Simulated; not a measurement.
# W4S8N2O: reference runs

How does W4S8N2O come out in PBE? The cell is run as given.

All numbers are computed with an electronic-structure code; they aren't measurements. Logs are shortened: lines on timing, memory, paths and dates and some standing lists are left out, and cuts for length are marked.

## Step 1: The cell of the first run

The cell holds a slab with vacuum, 15 atoms: a = 6.316 Å, b = 6.316 Å, c = 21.238 Å, α = 90.00°, β = 90.00°, γ = 120.00°.

## Step 2: Single point, PBE

input.yaml reads:

```yaml
crystal:
  lattice:
    - [6.3160015371, 0.0, 0.0]
    - [-3.1580007687, 5.4698177815, 0.0]
    - [0.0, 0.0, 21.237855307]
  atoms:
    - { symbol: S, position: [0.6666666667, 0.3333333333, 0.3766858698] }
    - { symbol: S, position: [0.6666666667, 0.8333333333, 0.3766858698] }
    - { symbol: S, position: [0.1666666667, 0.3333333333, 0.3766858698] }
    - { symbol: S, position: [0.1666666667, 0.8333333333, 0.3766858698] }
    - { symbol: W, position: [0.3333333333, 0.1666666667, 0.4512685331] }
    - { symbol: W, position: [0.3333333333, 0.6666666667, 0.4512685331] }
    - { symbol: W, position: [0.8333333333, 0.1666666667, 0.4512685331] }
    - { symbol: W, position: [0.8333333333, 0.6666666667, 0.4512685331] }
    - { symbol: S, position: [0.6666666667, 0.3333333333, 0.5240809463] }
    - { symbol: S, position: [0.6666666667, 0.8333333333, 0.5240809463] }
    - { symbol: S, position: [0.1666666667, 0.3333333333, 0.5240809463] }
    - { symbol: S, position: [0.1666666667, 0.8333333333, 0.5240809463] }
    - { symbol: "N", position: [0.5, 0.5, 0.6248444165] }
    - { symbol: "N", position: [0.6090682196, 0.3844652234, 0.6274011718] }
    - { symbol: O, position: [0.7161850118, 0.2709782044, 0.6299061329] }
hamiltonian:
  xc: pbe
  pseudopotentials: { kind: paw }
kpoints:
  mp_grid: { grid: [5, 5, 1] }
scf:
  occupations: { method: fermi_dirac, width: 0.05 }
output:
  forces: true
  eigenvalues: true
efield:
  axis: 3
  dipole_correction: true
  ramp_width: 0.04
```

Potentials or basis: built-in PAW.

Launch:

```bash
$ dft run input.yaml --threads 4 --pin off --max-ram 11264MiB --backend cpu --events-out ev --progress --plain --runs-dir out
```

Output:

```text
Warning: RAYON_NUM_THREADS=4 ignored (pool sized by the plan → 4); use --threads N
Engine: dft, aarch64-unknown-linux-gnu
Pseudopotentials: kind: paw
Pseudopotential: S, paw, valence charge 6, recommended cutoff 420 eV (normal), S.paw
Pseudopotential: W, paw, valence charge 14, recommended cutoff 420 eV (normal), W.paw
Pseudopotential: N, paw, valence charge 5, recommended cutoff 420 eV (normal), N.paw
Pseudopotential: O, paw, valence charge 6, recommended cutoff 420 eV (normal), O.paw
Functional definition: PBE
  parameter kappa = 0.804
  parameter beta = 0.06672455060314922
  exchange = pbe_x(kappa = kappa, mu = beta*pi^2/3)
  correlation = pbe_c(beta = beta)
Crystal: 15 atoms, lattice volume = 733.712 Å³
Basis set: ecut = 420 eV, 14315 PW (Γ), exchange–correlation on 90×90×288 points (8 copies of the dense FFT grid, shifted against one another)
Bands: 75, of which v1, the nominal top of the filled ones, is band 60 counted from 1 (59 counted from 0)
Symmetry: 1 space group operations
Space group: P1 (ITA 1), of the structure as read, at distance tolerance 9.0e-5 Å
k-points: 13 of 25 (time reversal used)
Non-local potential: S, projectors of the file, l = 0: 2, l = 1: 2, l = 2: 2
Non-local potential: W, projectors of the file, l = 0: 3, l = 1: 2, l = 2: 2, l = 3: 1
Non-local potential: N, projectors of the file, l = 0: 2, l = 1: 2, l = 2: 1
Non-local potential: O, projectors of the file, l = 0: 2, l = 1: 2, l = 2: 1
PAW form: soft (Blöchl's): semilocal exchange-correlation on the pseudo side does not see the compensation charge
PAW one-centre angular grid: S, 110 points (default); XC on 64 Gauss nodes
PAW one-centre angular grid: W, 590 points (default); XC on 64 Gauss nodes
PAW one-centre angular grid: N, 110 points (default); XC on 64 Gauss nodes
PAW one-centre angular grid: O, 110 points (default); XC on 64 Gauss nodes
Initial density: superposition of atomic densities (neutral atoms: chi_scale 0, normalization atom), corrected by the library's trained network
Initial wavefunctions: pseudopotential atomic-orbital guess
Functional: x = pbe(κ = 0.804, μ = 0.2195149727645171), c = pbe(β = 0.06672455060314922)
SCF iter   1: F=—  HF=-50096.404167 eV  |F-HF|=—  |Δ(HF+E_count)|=         —  Δρ=4.39e-3  dr2=2.47e-1  ethr=1.77e-3  p=0.028 e·Å  D=6.79e-3 V/Å  ΔV_dip=-0.14 eV  dr2_dipole=2.26e-5  V_vac-E_F(+/−)=4.89/5.04 eV  ⟨swp⟩=7.8  Hψ=4549  notcnv=0
efield: sawtooth ramp at fractional position 0.9833 (placed from the atoms, in the widest stretch of the axis that holds none; the zero of the levels goes with the place), width 0.0400; the density the first Hamiltonian is built on has a dipole p = 0.028 e·Å; the dipole correction subtracts the counter field D = 6.79e-3 V/Å, which shifts the + side's vacuum level by -0.14 eV against the − side's; the planar-averaged density in the ramp window peaks in size at 4.4e-5 e/Å³
preconditioner: auto → Resta (q_TF=auto, 2.018 Å⁻¹)  ε∞=3.0  [insulator: Δε(μ)=1.984 eV  Ē_g=8.936 eV  σ=0.050 eV  W_gap=1.00  n_scr=96 (ndim 8)  ℏωp=12.7 eV  f_vac=0.642  D(μ)=0.00/eV (n_scr^D=0)  ε∞_Penn≈3.0  vacuum switching on, ρ_ref=5.8e-3 e/Å³]
SCF iter   2: F=—  HF=-50096.383829 eV  |F-HF|=—  |Δ(HF+E_count)|=   2.03e-2  Δρ=2.74e-3  dr2=7.70e-2  ethr=2.06e-4  p=0.032 e·Å  D=7.96e-3 V/Å  ΔV_dip=-0.17 eV  dr2_dipole=7.31e-3  V_vac-E_F(+/−)=4.58/4.75 eV  ⟨swp⟩=3.0  Hψ=1950  notcnv=0  defer=65
SCF iter   3: F=—  HF=-50096.381119 eV  |F-HF|=—  |Δ(HF+E_count)|=   2.71e-3  Δρ=1.49e-3  dr2=2.23e-2  ethr=6.41e-5  p=0.065 e·Å  D=1.59e-2 V/Å  ΔV_dip=-0.34 eV  dr2_dipole=7.85e-4  V_vac-E_F(+/−)=4.49/4.83 eV  ⟨swp⟩=2.1  Hψ=1483  notcnv=0  defer=65
SCF iter   4: F=—  HF=-50096.383644 eV  |F-HF|=—  |Δ(HF+E_count)|=   2.52e-3  Δρ=9.36e-4  dr2=9.91e-3  ethr=1.86e-5  p=0.057 e·Å  D=1.41e-2 V/Å  ΔV_dip=-0.30 eV  dr2_dipole=5.02e-4  V_vac-E_F(+/−)=4.45/4.75 eV  ⟨swp⟩=2.0  Hψ=1466  notcnv=0  defer=65
SCF iter   5: F=—  HF=-50096.383311 eV  |F-HF|=—  |Δ(HF+E_count)|=   3.32e-4  Δρ=2.79e-4  dr2=4.90e-4  ethr=8.26e-6  p=0.065 e·Å  D=1.61e-2 V/Å  ΔV_dip=-0.34 eV  dr2_dipole=1.68e-6  V_vac-E_F(+/−)=4.38/4.72 eV  ⟨swp⟩=2.0  Hψ=1466  notcnv=0  defer=65
SCF iter   6: F=—  HF=-50096.383484 eV  |F-HF|=—  |Δ(HF+E_count)|=   1.73e-4  Δρ=1.29e-4  dr2=1.76e-4  ethr=4.08e-7  p=0.067 e·Å  D=1.65e-2 V/Å  ΔV_dip=-0.35 eV  dr2_dipole=6.35e-6  V_vac-E_F(+/−)=4.36/4.71 eV  ⟨swp⟩=2.3  Hψ=1702  notcnv=0  defer=59
SCF iter   7: F=—  HF=-50096.383473 eV  |F-HF|=—  |Δ(HF+E_count)|=   1.09e-5  Δρ=5.26e-5  dr2=2.22e-5  ethr=1.47e-7  p=0.066 e·Å  D=1.63e-2 V/Å  ΔV_dip=-0.35 eV  dr2_dipole=7.79e-8  V_vac-E_F(+/−)=4.35/4.70 eV  ⟨swp⟩=2.0  Hψ=1468  notcnv=0  defer=59
SCF iter   8: F=—  HF=-50096.383356 eV  |F-HF|=—  |Δ(HF+E_count)|=   1.17e-4  Δρ=2.80e-5  dr2=6.95e-6  ethr=1.85e-8  p=0.066 e·Å  D=1.62e-2 V/Å  ΔV_dip=-0.34 eV  dr2_dipole=3.28e-7  V_vac-E_F(+/−)=4.35/4.70 eV  ⟨swp⟩=2.0  Hψ=1494  notcnv=0  defer=59
SCF iter   9: F=—  HF=-50096.383356 eV  |F-HF|=—  |Δ(HF+E_count)|=   1.45e-7  Δρ=7.60e-6  dr2=5.19e-7  ethr=5.79e-9  p=0.066 e·Å  D=1.62e-2 V/Å  ΔV_dip=-0.34 eV  dr2_dipole=1.83e-8  V_vac-E_F(+/−)=4.35/4.69 eV  ⟨swp⟩=2.0  Hψ=1387  notcnv=0  defer=59
SCF iter  10: F=-50096.383356 eV  HF=-50096.383356 eV  |F-HF|=7.29e-9  |Δ(HF+E_count)|=   1.39e-7  Δρ=3.08e-6  dr2=8.41e-8  ethr=8.33e-11  p=0.066 e·Å  D=1.62e-2 V/Å  ΔV_dip=-0.34 eV  dr2_dipole=1.01e-9  V_vac-E_F(+/−)=4.35/4.69 eV  ⟨swp⟩=14.3  Hψ=5459  notcnv=0
SCF 1 converged in 10 iterations: F = -50096.383356 eV  dr2 = 8.41e-8
SCF converged after 10 iterations
Free energy (F): -50096.383356 eV
Harris-Foulkes:  -50096.383356 eV  (|F-HF|=7.29e-9)
Internal energy: -50096.383356 eV  (E = F + TS)
E sigma→0 (E₀):  -50096.383356 eV
Fermi energy:    0.734000 eV
Dipole field:    D = 0.016133 V/Å  (p = 0.065413 e·Å, saw-weighted, corrected)
Work function:   Φ+ = 4.3504 eV   Φ− = 4.6930 eV
Levels:          The Fermi level and band energies are counted from a zero that moves with the ramp; work functions are not
--- Per-component energies (eV) ---
  E_band       = -2102.827995
  E_kinetic    = 3097.144157
  E_local      = -77853.020666  (includes V_loc(G=0)·N_el)
  E_nonlocal   = 370.989254
  E_hartree    = 37397.936355
  E_xc         = -2038.967258
  E_vxc        = -1901.923615  (∫ρ·V_xc dr)
  E_paw        = -39464.004892  (= ΣΔE_a)
  E_vpaw       = -613.050156  (= ΣTr[D̂ρ^β])
  E_aug_tail   = 0.002311  (compensation charges beyond the density's cutoff)
  E_efield     = 0.000528  (sawtooth field / dipole correction)
  E_vefield    = 1.188375  (∫n·V_field dr)
  E_ewald      = 28393.536856
  E_smearing   = -0.000000  (= −TS)
  E_closure    = -0.000000  (closes the sum)
  Σ components = -50096.383356   (vs F -50096.383356, Δ=0.00e0)
--- Forces (eV/Å), atoms counted from 1 ---
  atom   1  S     -0.00463990     0.00273349    -0.08479180
  atom   2  S      0.00801783    -0.00616779    -0.03071800
  atom   3  S      0.00991664    -0.00403538    -0.03127669
  atom   4  S      0.01004460    -0.00487280    -0.02176930
  atom   5  W      0.02514342     0.12511525    -0.71057920
  atom   6  W      0.03899868    -0.02020086    -0.61025976
  atom   7  W     -0.08769274     0.04959193    -0.70387400
  atom   8  W     -0.09785537    -0.08129530    -0.72417479
  atom   9  S      0.13492308    -0.00195945    -3.61032532
  atom  10  S      0.00869070     0.20545215     0.39214826
  atom  11  S     -0.18438249    -0.10955245     0.39073467
  atom  12  S      0.01283302    -0.01207907     0.66972500
  atom  13  N      6.21036535    -3.73100702     1.11970509
  atom  14  N     -5.08156541     3.02955354     1.70522116
  atom  15  O     -1.00280435     0.55872683     2.25024726
  max |Σ_I F_I| component: 1.26e-5 eV/Å
--- Band table (eV; the first three rows and the last of 13) ---
  k-point 0: bands = ["-74.1879", "-74.1687", "-74.1607", "-74.1443", "-38.6758", "-38.6682", "-38.6561", "-38.4868", "-38.4275", "-38.4184", "-38.4022", "-38.3934", "-38.3901", "-38.3859", "-38.3024", "-38.3017", "-25.9755", "-20.9018", "-15.1963", "-13.5665", "-13.1430", "-12.9937", "-12.9875", "-12.7397", "-12.7146", "-12.7113", "-10.3876", "-8.9613", "-8.4581", "-7.2511", "-6.8617", "-6.8568", "-6.7838", "-6.3774", "-5.5883", "-5.5100", "-5.4674", "-4.8328", "-4.7743", "-4.6091", "-3.7977", "-3.7563", "-3.7396", "-3.4423", "-3.4068", "-3.1569", "-3.1524", "-2.4760", "-2.3187", "-2.2226", "-2.0808", "-1.8927", "-1.8851", "-1.5365", "-1.5306", "-1.5291", "-1.2143", "-1.1928", "-1.0935", "-0.2331", "2.0632", "2.4107", "2.6563", "2.6590", "2.6704", "2.6900", "2.6931", "2.9055", "2.9550", "3.1082", "3.1147", "3.1710", "3.7986", "3.8546", "3.8631"]
  k-point 1: bands = ["-74.1870", "-74.1686", "-74.1614", "-74.1446", "-38.6561", "-38.6442", "-38.6292", "-38.4807", "-38.4301", "-38.4212", "-38.4118", "-38.4056", "-38.4036", "-38.3827", "-38.3369", "-38.3104", "-25.9755", "-20.9022", "-15.0290", "-13.5166", "-13.3019", "-13.0857", "-13.0015", "-12.8258", "-12.7238", "-12.7055", "-10.3849", "-8.9434", "-8.4523", "-7.1692", "-6.6475", "-6.6171", "-6.5571", "-6.2311", "-5.6047", "-5.5366", "-5.2661", "-4.7925", "-4.7081", "-4.5581", "-3.8556", "-3.7699", "-3.6574", "-3.6061", "-3.4187", "-3.3226", "-2.9949", "-2.8760", "-2.3584", "-2.3551", "-2.2844", "-2.2557", "-2.1531", "-2.0419", "-1.6493", "-1.6082", "-1.3958", "-0.9423", "-0.8960", "-0.3431", "2.0143", "2.3558", "2.4256", "2.5184", "2.5358", "2.5794", "2.6489", "2.7398", "2.7899", "3.0528", "3.0935", "3.1340", "3.7367", "3.8526", "3.9614"]
  k-point 2: bands = ["-74.1853", "-74.1684", "-74.1627", "-74.1452", "-38.6188", "-38.6001", "-38.5443", "-38.4658", "-38.4567", "-38.4469", "-38.4400", "-38.4265", "-38.4207", "-38.4052", "-38.3637", "-38.3298", "-25.9754", "-20.9026", "-14.5654", "-13.9194", "-13.3359", "-13.1260", "-13.0242", "-13.0147", "-12.7172", "-12.6918", "-10.3802", "-8.9161", "-8.4459", "-7.0899", "-6.2106", "-6.1708", "-5.9627", "-5.8040", "-5.6484", "-5.6162", "-4.8761", "-4.6386", "-4.5332", "-4.4757", "-4.4382", "-3.9722", "-3.8588", "-3.7386", "-3.4774", "-3.4643", "-3.3073", "-3.2287", "-3.1019", "-2.7362", "-2.5072", "-2.2220", "-2.0889", "-2.0330", "-1.9708", "-1.6676", "-1.3915", "-0.8983", "-0.8508", "-0.8025", "1.9124", "2.0612", "2.2009", "2.2543", "2.3043", "2.3615", "2.4479", "2.6356", "2.7946", "3.1185", "3.1345", "3.2514", "3.3149", "3.5021", "3.6537"]
  k-point 12: bands = ["-74.1856", "-74.1690", "-74.1619", "-74.1452", "-38.6267", "-38.5947", "-38.5855", "-38.4705", "-38.4684", "-38.4364", "-38.4243", "-38.4049", "-38.4028", "-38.3886", "-38.3875", "-38.3270", "-25.9753", "-20.9028", "-14.7124", "-13.5760", "-13.4667", "-13.3477", "-12.9527", "-12.8764", "-12.8220", "-12.5999", "-10.3805", "-8.9157", "-8.4492", "-7.1324", "-6.2855", "-6.1753", "-6.1595", "-5.9457", "-5.9004", "-5.0916", "-5.0200", "-4.7538", "-4.6979", "-4.4982", "-4.2421", "-3.9183", "-3.7978", "-3.7064", "-3.6098", "-3.4198", "-3.2396", "-3.0598", "-2.8352", "-2.6547", "-2.4430", "-2.4158", "-2.3773", "-2.0473", "-1.8961", "-1.4573", "-1.2030", "-1.1541", "-0.6486", "-0.5825", "1.9656", "2.0617", "2.1309", "2.1579", "2.2468", "2.3906", "2.5288", "2.6148", "2.7642", "2.8134", "3.3361", "3.3676", "3.4943", "3.5507", "3.5687"]
```

It took 19 s on 4 threads of Arm Neoverse V2, shared host; peak memory 1.7 GiB.

What came out:

| Quantity | Value |
| --- | --- |
| Free energy | -50096.3834 eV |
| Largest force | 7.331 eV/Å |
| Band gap on the k mesh | 2.02 eV, indirect (least direct gap 2.21 eV) |
| Work function of the upper face | 4.35 eV |
| Work function of the lower face | 4.69 eV |
| Dipole across the slab | 0.065 e·Å |

Forces on the atoms (eV/Å):
```
S   -0.005  0.003 -0.085
S    0.008 -0.006 -0.031
S    0.010 -0.004 -0.031
S    0.010 -0.005 -0.022
W    0.025  0.125 -0.711
W    0.039 -0.020 -0.610
W   -0.088  0.050 -0.704
W   -0.098 -0.081 -0.724
S    0.135 -0.002 -3.610
S    0.009  0.205  0.392
S   -0.184 -0.110  0.391
S    0.013 -0.012  0.670
N    6.210 -3.731  1.120
N   -5.082  3.030  1.705
O   -1.003  0.559  2.250
```

Caveat: odd divisions of the mesh miss points on the zone boundary, where band edges often lie, so the gap on the mesh can be too wide; spin-orbit coupling is left out, which moves the levels of the heavy elements.
